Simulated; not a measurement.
# A series in volume scale on SiO2

Periodic Kohn-Sham DFT of a crystal at fixed atoms, scaled to volume_scale times the given cell; pressure positive in compression, energy less spherical unpolarised free atoms, largest_vzz the field gradient of largest size among the nuclei. The results are calculated, by an electronic-structure code.

The cell before it is scaled or strained (space group I-42d, No. 122):
```
CELL_PARAMETERS angstrom
-2.37410 2.37410 3.74400
2.37410 -2.37410 3.74400
2.37410 2.37410 -3.74400
ATOMIC_POSITIONS crystal
Si 0.00000 0.00000 0.00000
Si 0.75000 0.25000 0.50000
O 0.99838 0.62500 0.87338
O 0.37500 0.24838 0.37338
O 0.75162 0.12500 0.12662
O 0.87500 0.00162 0.62662
```

Settings of every row: method all-electron LAPW; functional PBE; relativity scalar; k mesh 7x7x7; filling fermi-dirac; smearing width 0.03 eV; basis error target 1 meV/atom; nucleus gaussian.

Atom start moment: 0 on all atoms.

| row | volume scale | V (Å³/atom) | pressure (GPa) | energy less free atoms (eV/atom) |
| --- | --- | --- | --- | --- |
| 1 | 0.94 | 13.224 | 15.745 | -7.8653 |
| 2 | 0.96 | 13.506 | 11.25 | -7.8889 |
| 3 | 0.98 | 13.786 | ? | ? |
| 4 | 0.99 | 13.928 | 5.302 | -7.9105 |
| 5 | 1 | 14.068 | 3.51 | -7.9144 |
| 6 | 1.01 | 14.208 | 1.806 | -7.9167 |
| 7 | 1.02 | 14.348 | 0.186 | -7.9176 |
| 8 | 1.04 | 14.631 | -2.819 | -7.9152 |
| 9 | 1.06 | 14.911 | -5.535 | -7.9078 |

Question: what pressure and energy less free atoms should row 3 give?

Worked fit of pressure. Take u = (V_r/V)^(2/3) − 1 with V_r = 14.138 Å³ an atom, which is twice the finite (Eulerian) strain; such expansions in the strain, on which the Birch-Murnaghan equation of state is built, carry the rest volume and the bulk modulus. The shown rows have u = 0.04556, 0.03096, 0.01003, 0.00331, -0.00329, -0.00978, -0.02259, -0.03487. Least squares give pressure = 2.6496 + 257.488 × u + 657.02 × u² GPa; a straight line predicts inner rows, each left out in turn, worse (root mean square 0.35 against 0.0087 GPa). The rows lie off it by 0.000, -0.001, 0.004, 0.001, -0.004, -0.008, 0.013, -0.005 (root mean square 0.006 GPa). The pressure vanishes at u = -0.0106, or V = 14.37 Å³ an atom, and there the bulk modulus at fixed shape and fractions is B = −V dP/dV = (2/3)(1 + u) dP/du = 161 GPa. Letting shape and atoms relax would as a rule lower it, by much in layered, chain or molecular crystals. The withheld row has u = 0.01695, so the fit gives 2.6496 + 257.488 × (0.01695) + 657.02 × (0.01695)² = 7.203 GPa.

The calculation gave 7.186 GPa. The fit lies 0.017 GPa (0.08 % of the column's range) above it; its largest miss of a shown row is 0.013 GPa.

Worked fit of energy less free atoms. Take u = (V_r/V)^(2/3) − 1 with V_r = 14.138 Å³ an atom, which is twice the finite (Eulerian) strain; such expansions in the strain, on which the Birch-Murnaghan equation of state is built, carry the rest volume and the bulk modulus. The shown rows have u = 0.04556, 0.03096, 0.01003, 0.00331, -0.00329, -0.00978, -0.02259, -0.03487. Least squares give energy less free atoms = −7.91572 + 0.3516 × u + 16.586 × u² eV/atom; a straight line predicts inner rows, each left out in turn, worse (root mean square 0.0087 against 3.2e-05 eV/atom). All shown rows lie on it to the printed digit. Its lowest point lies at u = -0.0106, or V = 14.37 Å³ an atom, and the curvature there gives the bulk modulus at fixed shape and fractions, B = (4/9)(1 + u)² E″(u)/V = 161 GPa. Letting shape and atoms relax would as a rule lower it, by much in layered, chain or molecular crystals. The withheld row has u = 0.01695, so the fit gives −7.91572 + 0.3516 × (0.01695) + 16.586 × (0.01695)² = -7.9050 eV/atom.

The calculation gave -7.9051 eV/atom. The fit lies 0.0001 eV/atom (0.19 % of the column's range) above it, one unit of the last digit.

Timing: 9 timed runs behind this (inputs of 6 atoms) took 72 s to 2.9 min of wall time each (median 1.8 min), on 2 threads of Arm Neoverse V1 or Intel Xeon Platinum 8223CL (Skylake/Cascade Lake). Launch command: `dft run input.yaml --threads 2 --pin off --max-ram 6144MiB --backend cpu --events-out ev --progress --plain --runs-dir out`. The hosts were shared with other jobs. The program was a development build.
